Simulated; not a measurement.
# KAgSe: ab initio molecular dynamics

This session takes KAgSe and sets out to run short molecular dynamics at set temperatures.

Computed with an electronic-structure code (DFT PBE, scalar-relativistic, plane waves, PAW, unless a step's input says otherwise).

### Step 1. The system as given

The structure is tetragonal, space group P4/nmm (No. 129). Conventional cell: a = 4.520 Å, b = 4.520 Å, c = 7.590 Å, α = 90.00°, β = 90.00°, γ = 90.00°. K (site symmetry 4mm) is surrounded by 5 Se at 3.34 to 3.36 Å and 4 Ag at 3.44 Å. Ag (site symmetry -4m2) is surrounded by 4 Se at 2.79 Å and 4 Ag at 3.20 Å. Se (site symmetry 4mm) is surrounded by 4 Ag at 2.79 Å and 5 K at 3.34 to 3.36 Å.

Coordinates:

```cif
data_structure
_symmetry_space_group_name_H-M 'P4/nmm:1'
_symmetry_Int_Tables_number 129
_cell_length_a 4.5200
_cell_length_b 4.5200
_cell_length_c 7.5900
_cell_angle_alpha 90.000
_cell_angle_beta 90.000
_cell_angle_gamma 90.000
_cell_volume 155.07
loop_
_atom_site_label
_atom_site_type_symbol
_atom_site_symmetry_multiplicity
_atom_site_Wyckoff_symbol
_atom_site_fract_x
_atom_site_fract_y
_atom_site_fract_z
_atom_site_occupancy
K1 K 2 c 0.00000 0.50000 0.65790 1
Ag1 Ag 2 a 0.00000 0.00000 0.00000 1
Se1 Se 2 c 0.00000 0.50000 0.21580 1
```

Source of the structure: the Crystallography Open Database.

### Step 2. Quick check of gap, pressure and forces

File input.yaml:

```yaml
crystal:
  lattice:
    - [4.52, 0.0, 0.0]
    - [0.0, 4.52, 0.0]
    - [0.0, 0.0, 7.59]
  atoms:
    - { symbol: K, position: [0.0, 0.5, 0.6579] }
    - { symbol: K, position: [0.5, 0.0, 0.3421] }
    - { symbol: Ag, position: [0.0, 0.0, 0.0] }
    - { symbol: Ag, position: [0.5, 0.5, 0.0] }
    - { symbol: Se, position: [0.0, 0.5, 0.2158] }
    - { symbol: Se, position: [0.5, 0.0, 0.7842] }
basis:
  ecutwfc: 420
kpoints:
  mp_grid: { grid: [4, 4, 4] }
hamiltonian:
  xc: pbe
scf:
  occupations: { method: gaussian, width: 0.1 }
output:
  forces: true
  stress: true
  eigenvalues: true
```

Run with:

```console
$ dft run input.yaml --threads 4 --pin off --max-ram 5120MiB --backend cpu --events-out ev --progress --plain --runs-dir out
```

The log of the run, shortened:

```text
Warning: RAYON_NUM_THREADS=4 ignored (pool sized by the plan → 4); use --threads N
[...]
Pseudopotentials: kind: paw
Pseudopotential: K, paw, valence charge 9, recommended cutoff 420 eV (normal), K.paw
Pseudopotential: Ag, paw, valence charge 19, recommended cutoff 420 eV (normal), Ag.paw
Pseudopotential: Se, paw, valence charge 16, recommended cutoff 420 eV (normal), Se.paw
Functional definition: PBE
[...]
Crystal: 6 atoms, lattice volume = 155.067 Å³
Basis set: ecut = 420 eV, 3033 PW (Γ), exchange–correlation on 64×64×108 points (8 copies of the dense FFT grid, shifted against one another)
Bands: 53, of which v1, the nominal top of the filled ones, is band 44 counted from 1 (43 counted from 0)
Symmetry: 16 space group operations
Space group: P4/nmm (ITA 129), of the structure as read, at distance tolerance 5.4e-5 Å
k-points: 18 of 64
[...]
SCF iter   1: F=—  HF=-29198.788582 eV  |F-HF|=—  |Δ(HF+E_count)|=         —  Δρ=9.73e-4  dr2=2.32e-3  ethr=1.77e-3  ⟨swp⟩=8.6  Hψ=3549  notcnv=0  defer=2
[...]
SCF iter   6: F=-29198.790196 eV  HF=-29198.790196 eV  |F-HF|=6.74e-8  |Δ(HF+E_count)|=   7.39e-7  Δρ=7.32e-6  dr2=9.36e-8  ethr=1.14e-10  ⟨swp⟩=7.6  Hψ=3845  notcnv=0
[...]
SCF converged after 6 iterations
Free energy (F): -29198.790196 eV
[...]
E sigma→0 (E₀):  -29198.790193 eV
Entropy (-TS):   -0.000007 eV (-0.001 meV/atom)
Fermi energy:    8.362063 eV
[...]
--- Forces (eV/Å), atoms counted from 1 ---
  atom   1  K      0.00000000     0.00000000     0.04741635
  atom   2  K      0.00000000     0.00000000    -0.04741635
  atom   3  Ag     0.00000000     0.00000000     0.00000000
  atom   4  Ag     0.00000000     0.00000000    -0.00000000
  atom   5  Se     0.00000000     0.00000000     0.14579724
  atom   6  Se     0.00000000     0.00000000    -0.14579724
[...]
--- Stress (GPa, compression-positive) ---
        1.265634       0.000000       0.000000
        0.000000       1.265634       0.000000
        0.000000       0.000000       1.575674
  P = ⅓ Tr σ = 1.3690 GPa (13.690 kbar)
--- Band table (eV; the first three rows and the last of 18) ---
[...]
```

Wall time 1.3 s (4 threads of an x86-64 CPU, shared host); peak memory 0.69 GiB.

The cell is taken as given, not relaxed at this level.

### Step 3. The perfect supercell on the trajectory's mesh

File input.yaml:

```yaml
crystal:
  lattice:
    - [-4.52, 4.52, 0.0]
    - [0.0, 0.0, -7.59]
    - [-4.52, -9.04, 0.0]
  atoms:
    - { symbol: K, position: [0.5, 0.3421, 0.5] }
    - { symbol: K, position: [0.8333333333, 0.3421, 0.1666666667] }
    - { symbol: K, position: [0.1666666667, 0.3421, 0.8333333333] }
    - { symbol: K, position: [0.0, 0.6579, 0.5] }
    - { symbol: K, position: [0.3333333333, 0.6579, 0.1666666667] }
    - { symbol: K, position: [0.6666666667, 0.6579, 0.8333333333] }
    - { symbol: Ag, position: [0.3333333333, 0.0, 0.6666666667] }
    - { symbol: Ag, position: [0.6666666667, 0.0, 0.3333333333] }
    - { symbol: Ag, position: [0.0, 0.0, 0.0] }
    - { symbol: Ag, position: [0.1666666667, 0.0, 0.3333333333] }
    - { symbol: Ag, position: [0.5, 0.0, 0.0] }
    - { symbol: Ag, position: [0.8333333333, 0.0, 0.6666666667] }
    - { symbol: Se, position: [0.5, 0.7842, 0.5] }
    - { symbol: Se, position: [0.8333333333, 0.7842, 0.1666666667] }
    - { symbol: Se, position: [0.1666666667, 0.7842, 0.8333333333] }
    - { symbol: Se, position: [0.0, 0.2158, 0.5] }
    - { symbol: Se, position: [0.3333333333, 0.2158, 0.1666666667] }
    - { symbol: Se, position: [0.6666666667, 0.2158, 0.8333333333] }
  symmetry: { detect: false }
basis:
  ecutwfc: 420
kpoints:
  mp_grid: { grid: [2, 2, 2], shift: [0.5, 0.5, 0.5] }
hamiltonian:
  xc: pbe
scf:
  occupations: { method: gaussian, width: 0.1 }
output:
  forces: true
  stress: true
  eigenvalues: true
```

Run with:

```console
$ dft run input.yaml --threads 4 --pin off --max-ram 5120MiB --backend cpu --events-out ev --progress --plain --runs-dir out
```

The log of the run, shortened:

```text
Warning: RAYON_NUM_THREADS=4 ignored (pool sized by the plan → 4); use --threads N
[...]
[... 5 set-up lines as earlier in the session ...]
[...]
Crystal: 18 atoms, lattice volume = 465.200 Å³
Basis set: ecut = 420 eV, 9103 PW (Γ), exchange–correlation on 90×108×144 points (8 copies of the dense FFT grid, shifted against one another)
Bands: 159, of which v1, the nominal top of the filled ones, is band 132 counted from 1 (131 counted from 0)
Symmetry: 1 space group operations
k-points: 4 of 8 (time reversal used)
[...]
SCF iter   1: F=—  HF=-87596.423124 eV  |F-HF|=—  |Δ(HF+E_count)|=         —  Δρ=1.24e-3  dr2=1.06e-2  ethr=1.77e-3  ⟨swp⟩=5.5  Hψ=2150  notcnv=0  defer=28
[...]
SCF iter   7: F=-87596.427238 eV  HF=-87596.427238 eV  |F-HF|=1.92e-8  |Δ(HF+E_count)|=   7.73e-7  Δρ=3.14e-6  dr2=5.19e-8  ethr=3.79e-11  ⟨swp⟩=10.0  Hψ=2833  notcnv=0
[...]
SCF converged after 7 iterations
Free energy (F): -87596.427238 eV
[...]
E sigma→0 (E₀):  -87596.427238 eV
Fermi energy:    8.852212 eV
[...]
--- Forces (eV/Å), atoms counted from 1 ---
  atom   1  K      0.00000163     0.00000153     0.03985859
  atom   2  K     -0.00000306    -0.00000372     0.03985381
  atom   3  K      0.00000100     0.00000171     0.03986519
  atom   4  K      0.00000773     0.00000776    -0.03985157
  atom   5  K     -0.00000455    -0.00000348    -0.03985724
  atom   6  K     -0.00000296    -0.00000386    -0.03985630
  atom   7  Ag    -0.00000329    -0.00000441    -0.00101897
  atom   8  Ag     0.00000190    -0.00000532    -0.00102551
[...]
--- Stress (GPa, compression-positive) ---
        1.236344      -0.007482      -0.000000
       -0.007482       1.255352       0.000000
       -0.000000       0.000000       1.595028
  P = ⅓ Tr σ = 1.3622 GPa (13.622 kbar)
--- Band table (eV) ---
[...]
```

Wall time 4.2 s (4 threads of an x86-64 CPU, shared host); peak memory 1.7 GiB.

### Step 4. Dynamics at 800 K

27 steps of 3 fs with no thermostat (constant energy), velocities drawn for 800 K, at 1.02 times the reference volume.

input.yaml, as its differences from that of step 3:

```diff
@@ -2,5 +2,5 @@
   lattice:
-    - [-4.52, 4.52, 0.0]
-    - [0.0, 0.0, -7.59]
-    - [-4.52, -9.04, 0.0]
+    - [-4.5499346472, 4.5499346472, 0.0]
+    - [0.0, 0.0, -7.6402663656]
+    - [-4.5499346472, -9.0998692944, 0.0]
   atoms:
@@ -24,3 +24,2 @@
     - { symbol: Se, position: [0.6666666667, 0.2158, 0.8333333333] }
-  symmetry: { detect: false }
 basis:
@@ -32,3 +31,5 @@
 scf:
-  occupations: { method: gaussian, width: 0.1 }
+  occupations: { method: fermi_dirac, width: 0.0689 }
+  lower_state_search: "off"
+  convergence: { dr2_threshold: 1.0e-07 }
 output:
@@ -36,2 +37,8 @@
   stress: true
-  eigenvalues: true
+md:
+  timestep: 3.0
+  n_steps: 27
+  ensemble: nve
+  temperature: 800.0
+  initial_velocities: maxwell_boltzmann
+  seed: 88106
```

Run with:

```console
$ dft run input.yaml --threads 4 --pin off --max-ram 5120MiB --backend cpu --events-out ev --progress --plain --runs-dir out
```

The log of the run, shortened:

```text
Warning: md: disabling space-group detection — thermal motion breaks the input geometry's symmetry, so no spatial operation reduces the k-mesh or symmetrises the density; time reversal is kept, so that k and −k are solved as one point where they differ and the mesh holds both, and exact [...]
Warning: output.stress: scf.convergence.dr2_threshold = 1e-7 eV (the SCF's general default) is looser than the 1.8e-9 eV advised for a printed stress (1e-10 eV for each atom of the cell: 18). What an SCF threshold leaves in a stress goes as its square root, and in the free energy as the [...]
Warning: RAYON_NUM_THREADS=4 ignored (pool sized by the plan → 4); use --threads N
[...]
[... 5 set-up lines as earlier in the session ...]
[...]
Crystal: 18 atoms, lattice volume = 474.504 Å³
[...]
md step    27: t =    81.00 fs  T =   229.6 K  F+E_penalty+E_count = -87595.22871535 eV  E_kin = 0.504487 eV  conserved = -87594.72422834 eV  P_inst = 2.4935 GPa  (6 SCF iters)
SCF converged after 6 iterations
Free energy (F): -87595.228715 eV
[...]
E sigma→0 (E₀):  -87595.228714 eV
Entropy (-TS):   -0.000003 eV (-0.000 meV/atom)
Fermi energy:    8.640623 eV
[...]
--- Forces (eV/Å), atoms counted from 1 ---
  atom   1  K     -0.10652255     0.63187778    -0.30255462
  atom   2  K     -0.12498706    -0.66669776    -0.26738400
  atom   3  K     -0.42603647     0.15073238     0.35674290
  atom   4  K     -0.11250861    -0.48970758     0.16433338
  atom   5  K      0.05648589    -0.79757852     0.19802228
  atom   6  K     -0.14463638    -0.16043618     0.18487387
  atom   7  Ag     0.19697912    -0.49263908    -0.31985345
  atom   8  Ag     0.21246295     0.64984759    -0.35509583
[...]
--- Stress (GPa, compression-positive) ---
        2.371810       0.012483       0.253983
        0.012483       2.558602      -0.488712
        0.253983      -0.488712       2.189499
  P = ⅓ Tr σ = 2.3733 GPa (23.733 kbar)
--- MD trajectory: 27 steps, t = 0.0 → 81.0 fs ---
  final state: T = 229.6 K   F+E_penalty+E_count = -87595.22871535 eV   E_kin = 0.504487 eV
  conserved energy: peak-to-peak 1.188e-3 eV (6.599e-5 eV/atom) over 81.0 fs
```

It took 80 s on 4 threads of an x86-64 CPU, shared host; peak memory 1.9 GiB.

### Step 5. Along the run

Step by step (energy changes from step 0; pressure with its kinetic part):

| time (fs) | T (K) | potential (meV/atom) | conserved (meV/atom) | pressure (GPa) |
| --- | --- | --- | --- | --- |
| 0.0 | 800 | 0.0 | 0.00 | 1.0 |
| 3.0 | 798 | 0.3 | 0.00 | 1.0 |
| 6.0 | 791 | 1.1 | 0.00 | 1.1 |
| 9.0 | 780 | 2.4 | 0.00 | 1.1 |
| 12.0 | 765 | 4.3 | 0.00 | 1.2 |
| 15.0 | 745 | 6.7 | 0.00 | 1.2 |
| 18.0 | 722 | 9.6 | 0.01 | 1.3 |
| 21.0 | 695 | 12.9 | 0.01 | 1.4 |
| 24.0 | 664 | 16.5 | 0.01 | 1.5 |
| 27.0 | 632 | 20.6 | 0.01 | 1.6 |
| 30.0 | 596 | 24.9 | 0.02 | 1.7 |
| 33.0 | 559 | 29.4 | 0.02 | 1.8 |
| 36.0 | 521 | 34.1 | 0.03 | 1.9 |
| 39.0 | 482 | 38.8 | 0.03 | 1.9 |
| 42.0 | 444 | 43.5 | 0.04 | 2.0 |
| 45.0 | 407 | 48.0 | 0.04 | 2.1 |
| 48.0 | 372 | 52.3 | 0.05 | 2.2 |
| 51.0 | 339 | 56.4 | 0.05 | 2.3 |
| 54.0 | 309 | 60.0 | 0.06 | 2.4 |
| 57.0 | 283 | 63.2 | 0.06 | 2.4 |
| 60.0 | 261 | 65.9 | 0.06 | 2.5 |
| 63.0 | 243 | 68.0 | 0.07 | 2.5 |
| 66.0 | 230 | 69.6 | 0.07 | 2.5 |
| 69.0 | 222 | 70.7 | 0.06 | 2.6 |
| 72.0 | 218 | 71.1 | 0.06 | 2.6 |
| 75.0 | 218 | 71.1 | 0.06 | 2.5 |
| 78.0 | 222 | 70.6 | 0.06 | 2.5 |
| 81.0 | 230 | 69.7 | 0.05 | 2.5 |

Positions and forces at chosen times:

```xyz
18
Lattice="-4.550 4.550 0.000 0.000 0.000 -7.640 -4.550 -9.100 0.000" Properties=species:S:1:pos:R:3:forces:R:3 pbc="T T T" time_fs=54.0 T_K=309
K    -4.532   -2.562   -2.532   -0.138    0.704   -0.297
K    -4.601    2.622   -2.445   -0.297   -0.697   -0.305
K    -4.272   -6.988   -2.863   -0.357    0.149    0.401
K    -2.193   -4.347   -5.041   -0.181   -0.556    0.304
K    -2.271    0.478   -5.042   -0.116   -0.782    0.254
K    -6.706   -4.517   -5.151   -0.092   -0.165    0.073
Ag   -4.593   -4.349    0.056    0.123   -0.476   -0.198
Ag   -4.655   -0.231   -0.020    0.117    0.559   -0.445
Ag    0.095   -0.038    0.150   -0.193   -0.112   -0.146
Ag   -2.144   -2.313    0.302   -0.524    0.320   -0.774
Ag   -2.232    2.186   -0.184    0.180    0.159    0.195
Ag   -6.848   -2.139   -0.115   -0.100   -0.142    0.139
Se   -4.558   -2.228   -6.055   -0.038   -0.212    0.729
Se   -4.589    2.165   -5.994    0.588    0.616    0.216
Se   -4.509   -6.907   -6.089    0.141    0.642    0.171
Se   -2.451   -4.584   -1.735    0.524   -0.002    0.060
Se   -2.401    0.050   -1.638   -0.026   -0.358   -0.199
Se   -6.875   -4.642   -1.593    0.390    0.353   -0.179
18
Lattice="-4.550 4.550 0.000 0.000 0.000 -7.640 -4.550 -9.100 0.000" Properties=species:S:1:pos:R:3:forces:R:3 pbc="T T T" time_fs=81.0 T_K=230
K    -4.549   -2.548   -2.552   -0.107    0.632   -0.303
K    -4.691    2.640   -2.423   -0.125   -0.667   -0.267
K    -4.216   -7.035   -2.891   -0.426    0.151    0.357
K    -2.190   -4.368   -4.988   -0.113   -0.490    0.164
K    -2.296    0.539   -4.999    0.056   -0.798    0.198
K    -6.667   -4.540   -5.201   -0.145   -0.160    0.185
Ag   -4.604   -4.286    0.068    0.197   -0.493   -0.320
Ag   -4.699   -0.303   -0.065    0.212    0.650   -0.355
Ag    0.127   -0.065    0.213   -0.199   -0.054   -0.194
Ag   -2.116   -2.307    0.393   -0.689    0.345   -0.786
Ag   -2.196    2.154   -0.261    0.231    0.188    0.282
Ag   -6.867   -2.082   -0.162   -0.152   -0.356    0.277
Se   -4.567   -2.227   -6.007    0.069   -0.082    0.655
Se   -4.549    2.178   -5.972    0.426    0.553    0.184
Se   -4.473   -6.877   -6.117    0.029    0.496    0.198
Se   -2.481   -4.600   -1.773    0.516    0.173    0.078
Se   -2.465    0.036   -1.654   -0.065   -0.408   -0.186
Se   -6.858   -4.651   -1.588    0.282    0.319   -0.165
```

Pair distribution functions g(r) over the second half, up to half the cell's height:

| r (Å) | Ag-Se | Ag-Ag | K-Se |
| --- | --- | --- | --- |
| 2.35 | 0.0 | 0.0 | 0.0 |
| 2.45 | 1.2 | 0.0 | 0.0 |
| 2.55 | 4.3 | 0.0 | 0.0 |
| 2.65 | 5.4 | 0.0 | 0.0 |
| 2.75 | 7.2 | 0.0 | 0.0 |
| 2.85 | 5.2 | 1.7 | 0.0 |
| 2.95 | 4.9 | 0.9 | 1.1 |

### Step 6. What came out

```
                                                quantity                        value
               mean temperature, second half (800 K run)           285 K, spread 74 K
                  mean pressure, second half (800 K run)                      2.4 GPa
mean potential energy above the perfect cell (800 K run)                  60 meV/atom
       mean square move, first to last frame (800 K run)  Ag 0.10, K 0.14, Se 0.03 Å²
      largest change of the conserved energy (800 K run)                0.07 meV/atom
```

Over the second half of the 800 K run the temperature averages 285 K, with a standard deviation of 74 K; without a thermostat part of the starting kinetic energy has gone into potential energy. The conserved energy moves by 0.07 meV/atom, 0.1 % of the kinetic energy at the starting temperature, which is small. Among the stored frames no atom gets farther than 0.5 Å from its first place (drift of the whole removed), against a shortest distance of 2.81 Å, so within this short run the atoms stay near their sites. Runs this short are not equilibrated, so the means are rough.
